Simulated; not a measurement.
# YbCu2Si2 (I4/mmm): relaxation of cell and atoms with PBEsol

Aim: the relaxation of cell and atoms of YbCu2Si2 with PBEsol.

Everything below comes from runs of the program. Logs are shortened: lines on timing, memory, paths and dates and some standing lists are left out, and cuts for length are marked.

**1. The crystal as given**

It takes space group I4/mmm (No. 139, tetragonal). The conventional cell has a = 4.037 Å, b = 4.037 Å, c = 9.803 Å, α = 90.00°, β = 90.00°, γ = 90.00°. Around Yb (site symmetry 4/mmm) lie 8 Si at 3.08 Å and 8 Cu at 3.17 Å. Cu (site symmetry -4m2) has 4 Si at 2.39 Å as nearest neighbours. Around Si (site symmetry 4mm) lie 1 Si at 2.34 Å and 4 Cu at 2.39 Å.

The cell comes from a database or a generator and needn't be the stable form of this composition.

**2. Relaxation of cell and atoms, PBEsol, collinear spin, ferromagnetic start**

The input, input.yaml:

```yaml
crystal:
  lattice:
    - [-2.018301, 2.018301, 4.901601]
    - [2.018301, -2.018301, 4.901601]
    - [2.018301, 2.018301, -4.901601]
  atoms:
    - { symbol: Yb, position: [0.0, 0.0, 0.0], spin: 1.0 }
    - { symbol: Cu, position: [0.25, 0.75, 0.5], spin: 0.6 }
    - { symbol: Cu, position: [0.75, 0.25, 0.5], spin: 0.6 }
    - { symbol: Si, position: [0.38076, 0.38076, 0.0] }
    - { symbol: Si, position: [0.61924, 0.61924, 0.0] }
hamiltonian:
  xc: pbesol
  pseudopotentials: { kind: paw }
magnetization:
  spin_polarized: true
kpoints:
  mp_grid: { grid: [9, 9, 9] }
scf:
  occupations: { method: fermi_dirac, width: 0.05 }
output:
  forces: true
  stress: true
  eigenvalues: true
relax:
  f_tol: 0.01
  max_steps: 40
  cell: { stress_tol: 0.05 }
```

Potentials or basis: built-in PAW.

Command:

```sh
> dft run input.yaml --threads 2 --pin off --max-ram 5632MiB --backend cpu --events-out ev --progress --plain --runs-dir out
```

Output:

```text
Warning: where an SCF of this run starts from atoms to list the orders of its open shells, Yb (site 0, from 0) starts with 0.44 μB on its 4f shell and 0.44 μB on its 5d shell, in the place of the 1.00 μB that the deck gives it: its open shells can hold no more by Hund's first rule. To start from spheres of the given moment, type scf.initial_density.shell_occupations: []
Warning: RAYON_NUM_THREADS=2 ignored (pool sized by the plan → 2); use --threads N
Engine: dft, x86_64-unknown-linux-gnu
Pseudopotentials: kind: paw
Pseudopotential: Yb, paw, valence charge 24, recommended cutoff 420 eV (normal), Yb.paw
Pseudopotential: Cu, paw, valence charge 19, recommended cutoff 420 eV (normal), Cu.paw
Pseudopotential: Si, paw, valence charge 4, recommended cutoff 420 eV (normal), Si.paw
Functional definition: PBEsol
  exchange = pbesol_x
  correlation = pbesol_c
Crystal: 5 atoms, lattice volume = 79.867 Å³
Basis set: ecut = 420 eV, 1581 PW (Γ), exchange–correlation on 80×80×80 points (8 copies of the dense FFT grid, shifted against one another)
Bands: 44, of which v1, the nominal top of the filled ones, is band 35 counted from 1 (34 counted from 0)
Symmetry: 16 space group operations
Space group: I4/mmm (ITA 139), of the structure as read, at distance tolerance 4.3e-5 Å
Magnetic group: BNS 139.531 (UNI 1191), of the structure as read, at distance tolerance 4.3e-5 Å
k-points: 75 of 729
Non-local potential: Yb, projectors of the file, l = 0: 3, l = 1: 2, l = 2: 2, l = 3: 3
Non-local potential: Cu, projectors of the file, l = 0: 3, l = 1: 2, l = 2: 3, l = 3: 1
Non-local potential: Si, projectors of the file, l = 0: 2, l = 1: 2, l = 2: 2
PAW form: soft (Blöchl's): semilocal exchange-correlation on the pseudo side does not see the compensation charge
PAW frozen core: Yb, regenerated for the run's functional, and the local potential with it (the file was generated under x = pbe(κ = 0.804, μ = 0.2195149727645171), c = pbe(β = 0.06672455060314922))
PAW frozen core: Cu, regenerated for the run's functional, and the local potential with it (the file was generated under x = pbe(κ = 0.804, μ = 0.2195149727645171), c = pbe(β = 0.06672455060314922))
PAW frozen core: Si, regenerated for the run's functional, and the local potential with it (the file was generated under x = pbe(κ = 0.804, μ = 0.2195149727645171), c = pbe(β = 0.06672455060314922))
PAW one-centre angular grid: Yb, 590 points (default); XC on 64 Gauss nodes
PAW one-centre angular grid: Cu, 590 points (default); XC on 64 Gauss nodes
PAW one-centre angular grid: Si, 110 points (default); XC on 64 Gauss nodes
Initial density: superposition of atomic densities (chi_scale 0.1, normalization cell)
Starting moments: Σ|m| = 2.2 μB on 3 of 5 sites
Initial wavefunctions: pseudopotential atomic-orbital guess
Functional: x = pbesol(κ = 0.804, μ = 0.12345679012345678), c = pbesol(β = 0.046)
SCF iter   1: F=—  HF=-28105.559319 eV  |F-HF|=—  |Δ(HF+E_count)|=         —  Δρ=1.58e-1 (↑1.58e-1 ↓1.54e-1)  dr2=5.94e1  dr2_m=4.36e-1  M=0.294 μB ∫|m|=0.368 μB  β_m=0.30  ethr=3.10e-3  ⟨swp⟩=6.5  Hψ=29912  notcnv=0  defer=3
Mixer restart at iter 1: flushing history
preconditioner: auto → Kerker (q_TF=auto, 2.669 Å⁻¹)  [metal: Δε(μ)=0.005 eV  Ē_g=8.473 eV  σ=0.050 eV  W_gap=0.02  n_scr=32 (ndim 8)  ℏωp=30.0 eV  f_vac=0.000  D(μ)=3.86/eV (n_scr^D=32)]
spin=Collinear: Kerker preconditioning applied to the charge; magnetization (m = ρ↑ − ρ↓) channel mixes plain (no charge-response kernel on spin).
SCF iter   2: F=—  HF=-28101.802916 eV  |F-HF|=—  |Δ(HF+E_count)|=    3.76e0  Δρ=5.12e-2 (↑5.12e-2 ↓5.03e-2)  dr2=3.44e0  dr2_m=1.25e-1  M=0.282 μB ∫|m|=0.366 μB  β_m=0.27  ethr=3.10e-3  ⟨swp⟩=4.0  Hψ=19142  notcnv=0  defer=381
SCF iter   3: F=—  HF=-28100.078245 eV  |F-HF|=—  |Δ(HF+E_count)|=    1.72e0  Δρ=2.01e-2 (↑2.01e-2 ↓1.54e-2)  dr2=7.85e-1  dr2_m=9.19e-2  M=0.250 μB ∫|m|=0.337 μB  β_m=0.41  ethr=3.10e-3  ⟨swp⟩=3.0  Hψ=14722  notcnv=0  defer=422
SCF iter   4: F=—  HF=-28099.787012 eV  |F-HF|=—  |Δ(HF+E_count)|=   2.91e-1  Δρ=1.28e-2 (↑1.28e-2 ↓1.11e-2)  dr2=4.16e-1  dr2_m=2.39e-2  M=0.149 μB ∫|m|=0.200 μB  β_m=0.49  ethr=1.12e-3  ⟨swp⟩=2.8  Hψ=13079  notcnv=0  defer=421
SCF iter   5: F=—  HF=-28099.739338 eV  |F-HF|=—  |Δ(HF+E_count)|=   4.77e-2  Δρ=6.29e-3 (↑5.44e-3 ↓6.29e-3)  dr2=3.95e-2  dr2_m=5.60e-3  M=0.080 μB ∫|m|=0.104 μB  β_m=0.49  ethr=5.94e-4  ⟨swp⟩=3.0  Hψ=12693  notcnv=0  defer=421
SCF iter   6: F=—  HF=-28099.768592 eV  |F-HF|=—  |Δ(HF+E_count)|=   2.93e-2  Δρ=9.52e-3 (↑9.52e-3 ↓8.56e-3)  dr2=1.82e-1  dr2_m=2.03e-3  M=0.015 μB ∫|m|=0.033 μB  β_m=0.49  ethr=5.64e-5  ⟨swp⟩=3.0  Hψ=14109  notcnv=0  defer=417
SCF iter   7: F=—  HF=-28099.740991 eV  |F-HF|=—  |Δ(HF+E_count)|=   2.76e-2  Δρ=1.58e-3 (↑1.06e-3 ↓1.58e-3)  dr2=5.14e-3  dr2_m=1.42e-4  M=0.006 μB ∫|m|=0.011 μB  β_m=0.60  ethr=5.64e-5  ⟨swp⟩=2.0  Hψ=10840  notcnv=0  defer=417
SCF iter   8: F=—  HF=-28099.744383 eV  |F-HF|=—  |Δ(HF+E_count)|=   3.39e-3  Δρ=1.43e-3 (↑6.11e-4 ↓1.43e-3)  dr2=1.60e-3  dr2_m=3.96e-4  M=0.011 μB ∫|m|=0.012 μB  β_m=0.79  ethr=7.34e-6  ⟨swp⟩=2.0  Hψ=12594  notcnv=0  defer=416
[... 105 lines left out ...]
SCF 6 converged in 12 iterations: F = -28099.827005 eV  dr2 = 8.92e-12
relax step   6: F+E_penalty+E_count = -28099.82700506 eV  Δ(F+E_penalty+E_count) = +1.315e-3 eV  max|allowed force component| = 5.758e-4 eV/Å  Δτ_max = 0.0000 Å  P = -0.005 GPa  Ω = 75.820 Å³  stress off target by 8.92e-3 GPa  SCF on the basis re-selected at this cell (its energy is not comparable with the rows above)  (12 SCF iters)
basis re-selected at this cell: Δ(F+E_penalty+E_count) = +1.315e-3 eV, ΔP = -0.008 GPa vs the last step (what re-selecting the basis moved, of the pressure what is left beyond the Pulay correction that the steps carried, after the strain that the cell walked since its last selection, with what the two solves' SCF thresholds leave and, on support functions, any second-order correction that the steps lacked; it is no measure of the basis error at this ecutwfc). This SCF's stress stands 8.92e-3 GPa from its target on what of the cell is left free (relax.cell.stress_tol is 5.00e-2 GPa) and its largest allowed force component is 5.76e-4 eV/Å (relax.f_tol is 1.00e-2 eV/Å): within both
SCF converged after 12 iterations
Magnetization: -0.0000 μB (35.0000 up, 35.0000 down)
Absolute magnetization: 0.0000 μB (∫|ρ↑−ρ↓|, with the PAW one-centre terms)
Spin contamination: 0.0000 ħ² per cell (⟨S²⟩ above its minimum at these occupations)
Per-site moments (μB) at R_I (Å): [(-1.159840848639608e-9, 1.2403993717116737), (-6.570619164122833e-11, 0.971130227646039), (-6.57062989524208e-11, 0.971130227646039), (3.430156674585314e-11, 0.9583394167007281), (3.43012991322957e-11, 0.9583394167007281)]
Free energy (F): -28099.827005 eV
Harris-Foulkes:  -28099.827005 eV  (|F-HF|=3.64e-12)
Internal energy: -28099.796498 eV  (E = F + TS)
E sigma→0 (E₀):  -28099.811751 eV
Entropy (-TS):   -0.030507 eV (-6.101 meV/atom)
Fermi energy:    14.115935 eV
--- Per-component energies (eV) ---
  E_band       = -690.310893
  E_kinetic    = 1048.350013
  E_local      = -15864.203978  (includes V_loc(G=0)·N_el)
  E_nonlocal   = 1366.100190
  E_hartree    = 7030.441565
  E_xc         = -457.788314
  E_vxc        = -538.174494  (∫ρ·V_xc dr)
  E_paw        = -11472.037394  (= ΣΔE_a)
  E_vpaw       = -763.266096  (= ΣTr[D̂ρ^β])
  E_aug_tail   = 0.000548  (compensation charges beyond the density's cutoff)
  E_ewald      = -9752.263847
  E_core_change = 1.604720  (= ΣΔE_core)
  E_smearing   = -0.030507  (= −TS)
  E_closure    = -0.000000  (closes the sum)
  Σ components = -28099.827005   (vs F -28099.827005, Δ=0.00e0)
--- Forces (eV/Å), atoms counted from 1 ---
  atom   1  Yb     0.00000000     0.00000000     0.00000000
  atom   2  Cu     0.00000000     0.00000000     0.00000000
  atom   3  Cu    -0.00000000     0.00000000     0.00000000
  atom   4  Si    -0.00000000    -0.00000000    -0.00057580
  atom   5  Si     0.00000000     0.00000000     0.00057580
  max |Σ_I F_I| component: 1.73e-17 eV/Å
--- Stress (GPa, compression-positive) ---
       -0.008923      -0.000000      -0.000000
       -0.000000      -0.008923      -0.000000
       -0.000000       0.000000       0.003510
  P = ⅓ Tr σ = -0.0048 GPa (-0.048 kbar)
--- Band table (eV; the first three rows and the last of 150) ---
  k-point 0 ↑: bands = ["-98.9465", "-98.9437", "-56.4745", "-56.4709", "-56.4595", "-56.4595", "-56.4398", "-56.4398", "-36.9945", "-9.3073", "-9.2603", "-9.2603", "2.8114", "7.1904", "7.9375", "9.6710", "9.6710", "9.7836", "10.4824", "10.6445", "10.6445", "10.7586", "11.0576", "11.0794", "11.5367", "12.6727", "12.6727", "13.5854", "13.5854", "13.7148", "13.7371", "13.8173", "13.8173", "13.8231", "14.0446", "15.4077", "15.4077", "17.0711", "18.1184", "18.1560", "18.1878", "19.8003", "20.9103", "20.9103"]
  k-point 1 ↑: bands = ["-98.9463", "-98.9439", "-56.4743", "-56.4711", "-56.4597", "-56.4570", "-56.4424", "-56.4396", "-36.9938", "-9.3038", "-9.2771", "-9.2733", "3.0516", "7.1617", "8.1248", "9.4787", "9.7354", "9.8705", "10.2530", "10.5237", "10.7342", "10.9717", "11.0114", "11.0264", "11.1620", "12.4458", "12.5652", "13.3116", "13.4934", "13.7509", "13.7577", "13.7660", "13.8134", "13.8153", "13.8263", "14.4543", "16.3692", "18.0455", "18.1144", "18.2422", "19.4857", "19.9744", "20.8681", "21.1598"]
  k-point 2 ↑: bands = ["-98.9459", "-98.9443", "-56.4737", "-56.4716", "-56.4603", "-56.4507", "-56.4487", "-56.4391", "-36.9922", "-9.3152", "-9.3060", "-9.2953", "3.6906", "7.1207", "8.4098", "9.2455", "9.7996", "9.9184", "10.0219", "10.1294", "10.6534", "10.8446", "10.8542", "10.8645", "11.2742", "12.2813", "12.2947", "12.6718", "13.1519", "13.7293", "13.7602", "13.7938", "13.7984", "13.8110", "13.8244", "13.8877", "18.1053", "18.1236", "18.3568", "18.7808", "19.5120", "19.8168", "20.1973", "20.9965"]
  k-point 74 ↓: bands = ["-98.9463", "-98.9438", "-56.4744", "-56.4710", "-56.4589", "-56.4589", "-56.4404", "-56.4404", "-36.9941", "-9.3173", "-9.2772", "-9.2587", "4.2996", "4.4596", "8.8594", "9.6664", "9.6885", "9.8387", "10.1217", "10.3196", "10.4900", "10.6121", "11.0463", "11.3778", "11.8285", "12.6326", "13.5741", "13.6945", "13.7336", "13.7397", "13.7604", "13.7984", "13.9530", "13.9785", "14.7413", "16.0751", "16.8961", "16.9320", "17.6116", "17.7980", "17.8698", "19.7025", "19.8395", "19.8448"]
--- Relaxed structure (5 steps of the walk, 5 accepted, 1 SCFs on fresh bases) ---
  F+E_penalty+E_count = -28099.82700506 eV   max|allowed force component| = 5.758e-4 eV/Å   (the final SCF, on the basis selected at the relaxed cell)
  cell:  # Å, volume = 75.8196 Å³
    - [-1.9612308437823358, 1.9612308437823358, 4.9279279653881325]
    - [1.9612308437823358, -1.9612308437823358, 4.9279279653881325]
    - [1.9612308437823358, 1.9612308437823358, -4.9279279653881325]
  atoms:
    - { symbol: Yb, position: [6.6358043371063734e-21, 6.635804337106506e-21, 5.289285144499102e-35] }
    - { symbol: Cu, position: [0.24999999999999997, 0.7499999999999999, 0.49999999999999994] }
    - { symbol: Cu, position: [0.7499999999999999, 0.24999999999999997, 0.49999999999999994] }
    - { symbol: Si, position: [0.38213874639061096, 0.38213874639061096, 2.7901941010350174e-35] }
    - { symbol: Si, position: [0.6178612536093889, 0.6178612536093889, 4.3281124478434856e-35] }
```

Wall time 2.7 min (2 threads of AMD EPYC 7R43 (Zen 3), shared host); peak memory 0.76 GiB.

Results:

```yaml
Free_energy: -28099.8270 eV
Relaxed_volume: 15.16 Å³/atom
Relaxed_cell: a = 5.655 Å, b = 5.655 Å, c = 5.655 Å, α = 139.41°, β = 139.41°, γ = 58.74°
Space_group_after_relaxing_to_0.05_Å: I4/mmm (No. 139)
Energy_gained_by_relaxing: 16.3 meV/atom
Ionic_steps: 6
Pressure_after_relaxing: 0.0 GPa
Band_gap_on_the_k_mesh: none (metal or under the smearing width)
Net_moment: 0.00 μB per cell
Absolute_moment: 0.00 μB per cell
```

The path:
```
step  energy change (eV)  largest force (eV/Å)  volume (Å³)
   1              0.0000                0.1494        79.87
   2             -0.0772                0.1140        76.77
   3             -0.0825                0.0318        75.73
   4             -0.0826                0.0133        75.82
   5             -0.0826                0.0006        75.82
   6             -0.0813                0.0006        75.82
```

Final structure:
```cif
data_structure
_symmetry_space_group_name_H-M 'P 1'
_symmetry_Int_Tables_number 1
_cell_length_a 5.6548
_cell_length_b 5.6548
_cell_length_c 5.6548
_cell_angle_alpha 139.414
_cell_angle_beta 139.414
_cell_angle_gamma 58.744
_cell_volume 75.82
loop_
_atom_site_label
_atom_site_type_symbol
_atom_site_fract_x
_atom_site_fract_y
_atom_site_fract_z
_atom_site_occupancy
Yb1 Yb 0.00000 0.00000 0.00000 1
Cu1 Cu 0.25000 0.75000 0.50000 1
Cu2 Cu 0.75000 0.25000 0.50000 1
Si1 Si 0.38214 0.38214 0.00000 1
Si2 Si 0.61786 0.61786 0.00000 1
```

Levels at points of the mesh, in eV from the Fermi level:
Spin up:
```tsv
k point	band 31	band 32	band 33	band 34	band 35	band 36	band 37	band 38	band 39	band 40
(0.00, 0.00, 0.00)	-0.38	-0.30	-0.30	-0.29	-0.07	1.29	1.29	2.96	4.00	4.04
```
Spin down:
```csv
k point,band 32,band 33,band 34,band 35,band 36,band 37,band 38,band 39
"(0.00, 0.00, 0.00)",-0.30,-0.30,-0.29,-0.07,1.29,1.29,2.96,4.00
```

Caveat: the plane-wave basis is chosen anew once the cell has moved, so the energies of steps on either side of that aren't comparable; spin-orbit coupling is left out, which moves the levels of the heavy elements; without U or exact exchange the f levels are misplaced, which can close gaps and shift moments and volumes; the PAW data sets come from PBE, with cores solved anew for the run's functional, which leaves a small shift of forces and pressure; the starting moments weren't kept.
